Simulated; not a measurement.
# ZrCl₂: a faulty run and its cure

Intended: ZrCl₂, PBE, plane waves and PAW. The input:

```yaml
crystal:
  lattice:
    - [1.6910004513, 0.9762995657, 6.46]
    - [-1.6910004513, 0.9762995657, 6.46]
    - [0.0, -1.9525991315, 6.46]
  atoms:
    - { symbol: Zr, position: [0.0, 0.0, 0.0] }
    - { symbol: Cl, position: [0.579, 0.579, 0.579] }
basis:
  ecutwfc: 420
kpoints:
  mp_grid: { grid: [9, 9, 9] }
hamiltonian:
  xc: pbe
scf:
  occupations: { method: fixed }
output:
  forces: true
  stress: true
  eigenvalues: true
```

Output, shortened:

```text
Error: inconsistent input (scf.occupations.method, magnetization): a σ = 0 step fill (method: fixed, or a smearing width below the step floor) cannot realise an odd electron count (19) without a locked total moment — the per-k integer fill puts the same N_el/2 bands in each spin channel …
```

Task: Why did this happen?

Result: The fault is an atom left out of the cell, with fixed occupations. The atom list is one short of the formula. What is left is another system, which needn't have the even electron count and the gap that fixed occupations assume. The cure is the whole cell.

The change to the input:

```diff
 crystal:
   atoms:
+    - { symbol: Cl, position: [0.754, 0.754, 0.754] }
 scf:
-  occupations: { method: fixed }
+  occupations: { method: gaussian, width: 0.02 }
```

Result of the mended run: a pressure of 2.82 GPa, a gap on the mesh of 0.88 eV.